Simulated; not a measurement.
## One run on NaCrO2 (R-3m): U = 1.5 eV on Cr d

These are results of an electronic-structure code, DFT, PBE+U, PAW with the program's default frozen-core files, scalar-relativistic, not measurements.

Command: `dft run input.yaml --threads 2 --pin off --max-ram 6144MiB --backend cpu --events-out ev --progress --plain --runs-dir out`

```yaml
crystal:
  lattice:
    - [1.4954021916, 0.8633708578, 5.2541103959]
    - [-1.4954021916, 0.8633708578, 5.2541103959]
    - [0.0, -1.7267417157, 5.2541103959]
  atoms:
    - { symbol: Na, position: [0.5, 0.5, 0.5] }
    - { symbol: Cr, position: [0.0, 0.0, 0.0], spin: 3.0 }
    - { symbol: O, position: [0.26719628, 0.26719628, 0.26719628] }
    - { symbol: O, position: [0.73280372, 0.73280372, 0.73280372] }
magnetization:
  spin_polarized: true
kpoints:
  mp_grid: { grid: [11, 11, 11] }
scf:
  occupations: { method: fermi_dirac, width: 0.05 }
hamiltonian:
  xc: pbe
  pseudopotentials: { kind: paw }
  hubbard: { sites: [{ species: Cr, l: d, u_eff: 1.5 }] }
output:
  forces: true
  stress: true
  eigenvalues: true
  hubbard: { sites: [{ species: Cr, l: d }] }
  populations: true
```

Log:

```
basis.fft_grid_basis auto: the FFT boxes are laid along the combinations [[1, 0, -1], [0, 1, -1], [0, 0, 1]] of the cell's own vectors, 2.991, 2.991 and 5.531 Å long. The dense box has 20×20×40 points. Along the cell's own vectors, as sized, it would have 40×40×40, 4.00 times as many. Of the 12 symmetry operations that the crystal satisfies within crystal.symmetry.tolerance (time reversal apart; o …
Na: projections on atomic orbitals take those of the free atom [He] 2s2 2p6 3s1, of charge +0.00 (hamiltonian.pseudopotentials.projection_atoms); the dataset's partial waves leave at most 1.8e-8 of an orbital's norm unspanned inside its sphere
Cr: projections on atomic orbitals take those of the free atom [Ne] 3s2 3p6 3d5 4s1, of charge +0.00 (hamiltonian.pseudopotentials.projection_atoms); the dataset's partial waves leave at most 7.0e-7 of an orbital's norm unspanned inside its sphere
O: projections on atomic orbitals take those of the free atom [He] 2s2 2p4, of charge +0.00 (hamiltonian.pseudopotentials.projection_atoms); the dataset's partial waves leave at most 1.9e-8 of an orbital's norm unspanned inside its sphere
Engine: dft
Pseudopotentials: kind: paw
Pseudopotential: Na, paw, valence charge 9, recommended cutoff 420 eV (normal), Na.paw
Pseudopotential: Cr, paw, valence charge 14, recommended cutoff 420 eV (normal), Cr.paw
Pseudopotential: O, paw, valence charge 6, recommended cutoff 420 eV (normal), O.paw
Functional definition: PBE
  parameter kappa = 0.804
  parameter beta = 0.06672455060314922
  exchange = pbe_x(kappa = kappa, mu = beta*pi^2/3)
  correlation = pbe_c(beta = beta)
Crystal: 4 atoms, lattice volume = 40.701 Å³
Basis set: ecut = 420 eV, 791 PW (Γ), FFT grids on a1−a3, a2−a3, a3, exchange–correlation on 40×40×80 points (8 copies of the dense FFT grid, shifted against one another)
Bands: 23, of which v1, the nominal top of the filled ones, is band 18 counted from 1 (17 counted from 0)
Symmetry: 12 space group operations
Space group: R-3m (ITA 166), of the structure as read, at distance tolerance 3.4e-5 Å
Magnetic group: BNS 166.97 (UNI 1327), of the structure as read, at distance tolerance 3.4e-5 Å
k-points: 146 of 1331
Non-local potential: Na, projectors of the file, l = 0: 3, l = 1: 2, l = 2: 1
Non-local potential: Cr, projectors of the file, l = 0: 3, l = 1: 2, l = 2: 3, l = 3: 1
Non-local potential: O, projectors of the file, l = 0: 2, l = 1: 2, l = 2: 1
[...]
--- Stress (GPa, compression-positive) ---
        5.575718       0.000000       0.000000
        0.000000       5.575718       0.000000
        0.000000       0.000000       4.909557
  P = ⅓ Tr σ = 5.3537 GPa (53.537 kbar)
--- Band table (eV; the first three rows and the last of 292) ---
  k-point 0 ↑: bands = ["-62.4435", "-40.6848", "-33.7934", "-33.7122", "-33.7122", "-12.6771", "-12.5210", "-12.5210", "-8.8782", "-7.3202", "3.6745", "5.4181", "5.4181", "8.0337", "8.3207", "8.3207", "8.6729", "8.6729", "9.8335", "13.3831", "13.3831", "13.8994", "17.7442"]
  k-point 1 ↑: bands = ["-62.4416", "-40.6827", "-33.7910", "-33.7257", "-33.7152", "-12.6686", "-12.5451", "-12.5252", "-8.7868", "-7.3362", "3.8128", "5.2741", "5.4902", "7.6268", "7.8958", "8.1205", "8.9398", "9.0472", "9.8742", "13.1577", "13.3553", "14.3013", "18.1282"]
  k-point 2 ↑: bands = ["-62.4368", "-40.6772", "-33.7846", "-33.7616", "-33.7232", "-12.6460", "-12.6074", "-12.5366", "-8.5397", "-7.3764", "4.1834", "4.9924", "5.6795", "6.5515", "7.3922", "8.1822", "9.0772", "9.4006", "9.9402", "12.7477", "13.3067", "15.2819", "18.8987"]
  k-point 145 ↓: bands = ["-59.4215", "-40.6821", "-30.7956", "-30.7833", "-30.7761", "-12.6935", "-12.5449", "-12.5259", "-8.4809", "-7.5259", "5.4101", "5.7336", "6.1595", "7.2276", "7.9055", "8.1396", "13.0366", "13.1870", "13.7326", "14.4849", "14.8407", "16.3703", "17.6157"]
Occupation matrices written to <dir>
--- Löwdin populations: 4 sites ---
  site symbol       q [e]    m [muB]
     0     Na      8.2627     0.0164
     1     Cr     12.8020     2.9207
     2      O      6.8908     0.0150
     3      O      6.8908     0.0150
  spilling = 0.004391 (of n_electrons = 35.000000)
--- Occupation matrices: 1 shell (run DFT+U table (all-electron-ortho-atomic); ε = 2.03e-3) ---
  Cr1 d_3D: site group D3d (-3m)
  Cr1 d_3D up     Tr n = 3.6482  λ = 0.340 0.340 0.989 0.989 0.990  [2× xz 0.31 (Eg 1.00) Eg(1.00) | 3× z2 0.33 (T2g 1.00) Eg(0.67)]
  Cr1 d_3D dn     Tr n = 0.7664  λ = 0.091 0.096 0.096 0.242 0.242  [z2 1.00 (T2g 1.00) A1g(1.00) | 2× x2-y2 0.30 (T2g 0.99) Eg(1.00) | 2× xz 0.30 (Eg 0.99) Eg(1.00)]
  Tr n, λ and their labels are of the run-group-symmetrised matrices; stabiliser: 12 of 24 elements of G0×{1,Θ} (closed), max defect 2.2e-15 at τ = 4.3e-4
```

occupations.tsv:

```
# site	symbol	l	channel	k	occupation	cluster	real_ylm_label	real_ylm_weight	cubic_label	cubic_weight	pseudocubic_irrep	site_irrep	w_site_irrep	cell_site_irrep	w_cell_site_irrep
# projection_atom_Na: [He] 2s2 2p6 3s1
# projection_atom_Cr: [Ne] 3s2 3p6 3d5 4s1
# projection_atom_O: [He] 2s2 2p4
# site_irrep/w_site_irrep = the cluster's dominant irrep under the shell's site group (Mulliken, in the setting of the per-shell frame z, x; double-valued rows on a spinor block under rep=spin_orbital) and its weight, the cluster's purity; - without a site group
# cell_site_irrep/w_cell_site_irrep = the same under the site's group on the run's cell, the crystal's operations that keep its lattice, with its own per-shell comment where it differs; - as there, and where that group is no smaller or either group is refused
# basis = run DFT+U table (all-electron-ortho-atomic)
# labels = run-group-symmetrised matrices
# epsilon = 0.0020264 provisional = false under_converged = false
# stabiliser = 12/24 closed max_defect = 2.195e-15 tolerance = 0.00042987
# site 1 Cr l=2_3D: orbit=1, site group D3d (-3m), |G|=12, z=[0.000000, -0.000000, 1.000000], x=[1.000000, 0.000000, 0.000000], rep=spin
1	Cr	2_3D	up	0	0.339968	0	xz	0.3112	xz	0.3112	Eg	Eg	1.0000	-	-
1	Cr	2_3D	up	1	0.339968	0	xz	0.3112	xz	0.3112	Eg	Eg	1.0000	-	-
1	Cr	2_3D	up	2	0.989127	1	z2	0.3333	z2	0.3333	T2g	Eg	0.6667	-	-
1	Cr	2_3D	up	3	0.989127	1	z2	0.3333	z2	0.3333	T2g	Eg	0.6667	-	-
1	Cr	2_3D	up	4	0.990044	1	z2	0.3333	z2	0.3333	T2g	Eg	0.6667	-	-
# Tr n = 3.648234
1	Cr	2_3D	dn	0	0.091411	0	z2	1.0000	z2	1.0000	T2g	A1g	1.0000	-	-
1	Cr	2_3D	dn	1	0.095790	1	x2-y2	0.2972	x2-y2	0.2972	T2g	Eg	1.0000	-	-
1	Cr	2_3D	dn	2	0.095790	1	x2-y2	0.2972	x2-y2	0.2972	T2g	Eg	1.0000	-	-
1	Cr	2_3D	dn	3	0.241703	2	xz	0.2972	xz	0.2972	Eg	Eg	1.0000	-	-
1	Cr	2_3D	dn	4	0.241703	2	xz	0.2972	xz	0.2972	Eg	Eg	1.0000	-	-
# Tr n = 0.766399
```

populations.tsv:

```
# site	symbol	l	j	q_up	q_dn
# orbitals = lowdin
# n_electrons = 35.000000
# spilling = 0.004391
# projection_atom_Na: [He] 2s2 2p6 3s1
# projection_atom_Cr: [Ne] 3s2 3p6 3d5 4s1
# projection_atom_O: [He] 2s2 2p4
0	Na	0_2S	-	0.988030	0.987358
0	Na	0_3S	-	0.154485	0.138735
0	Na	1_2P	-	2.997021	2.997048
1	Cr	0_3S	-	0.994738	0.994769
1	Cr	0_4S	-	0.221292	0.182030
1	Cr	1_3P	-	2.995668	2.995920
1	Cr	2_3D	-	3.649656	0.767897
2	O	0_2S	-	0.886859	0.886175
2	O	1_2P	-	2.566057	2.551740
3	O	0_2S	-	0.886859	0.886175
3	O	1_2P	-	2.566057	2.551740
```

Site moments (μB): Na1 0.00, Cr2 2.46, O3 0.00, O4 0.00. Cell moment 3.00 μB.

The magnetic group in the log treats spin as a scalar label, without spin–orbit coupling.

None of this fixes the real material's magnetic order: only patterns that fit the cell were computed, at zero temperature, with a functional that can overstate moments.

It took 15 s on 2 threads of Arm Neoverse V1, with other jobs on the host, peak memory 0.58 GiB.
